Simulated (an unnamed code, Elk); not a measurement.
TlF: levels along high-symmetry lines

```
Tl F
1.0
     0.00000    2.74750    3.04000
     2.59000    0.00000    3.04000
     2.59000    2.74750    0.00000
Tl F
1 1
Direct
  0.00000 0.00000 0.00000
  0.50000 0.50000 0.50000
```

Atom numbers follow the list: Tl1, F2.

The conventional cell has a = 5.180 Å, b = 5.495 Å, c = 6.080 Å, α = 90.00°, β = 90.00°, γ = 90.00°. Around Tl (atom 1) lie 4 F at 2.59 to 2.75 Å. F (atom 2) is surrounded by 4 Tl at 2.59 to 2.75 Å.

The cell comes from COD entry 1010462, which wasn't checked; take it as a given geometry. It is an old determination, and later ones may differ.

Spin–orbit coupling is left out, though it moves levels of the heavy atoms by tenths of an eV or more.

All numbers below come from DFT, TB-mBJ exchange potential with LDA correlation, all-electron APW+lo, Dirac cores, scalar-relativistic bands in Elk 11.2.3 with local patches.

Settings: a Γ-centred 8×8×8 k mesh, Fermi–Dirac smearing of 0.0272 eV, R·Kmax = 8 on the mean sphere radius, lmax = 10, no spin polarisation; the unnamed code's LAPW agrees with Elk's plain run of this crystal within 0.15 eV in the gap (where the two part, Elk's levels and gaps are left out).

Points in fractions of the reciprocal vectors of this cell: Γ (0, 0, 0), Y (0.5, 0, 0.5), C0 (0.5, 0.209, 0.709), A0 (0.5, 0.791, 0.291), Z (0.5, 0.5, 0), B0 (0.827, 0.5, 0.327), D0 (0.173, 0.5, 0.673), T (0, 0.5, 0.5), G0 (0.212, 0.712, 0.5). The path runs Γ–Y–C0–A0–Z–B0–D0–T–G0. Energies are in eV from the top of the valence band; (×n) counts levels within 4 meV of each other, which need not be degenerate by symmetry.

**Question.** List the levels at G0 between -20 and 10 eV.

**Answer.** -10.29, -10.20, -10.16, -10.02, -10.00, -3.95, -3.75, -3.46, -1.18, 5.80, 5.97, 6.31.

**Question.** List the levels at T between -20 and 10 eV.

**Answer.** -10.35, -10.13, -10.12, -10.02, -10.00, -4.10, -3.62, -3.27, -1.62, 5.38, 6.95, 7.42, 9.50.

**Question.** List the levels at B0 between -20 and 10 eV.

**Answer.** -10.30, -10.18, -10.11, -10.09, -10.05, -3.93, -3.91, -3.38, -0.91, 5.35, 5.83, 6.64.

**Question.** What is the band gap?

**Answer.** 2.97 eV, direct, on the line C0 (0.5, 0.209, 0.709)–A0 (0.5, 0.791, 0.291).

**Question.** What is the character of the state at the top of the valence band on the path?

**Answer.** F p 47 %, Tl s 41 % inside the spheres, with 12 % between them (or in higher l).

**Question.** What is the character of the state at the bottom of the conduction band on the path?

**Answer.** Tl p 30 %, F s 3 % inside the spheres, with 66 % between them (or in higher l).

Wall-clock times with 2 atoms in the input: unnamed code, 46 s on one thread (processor not recorded). Each time covers all that its run computed. Some hosts were shared, so the times are rough. The unnamed code was a development build.
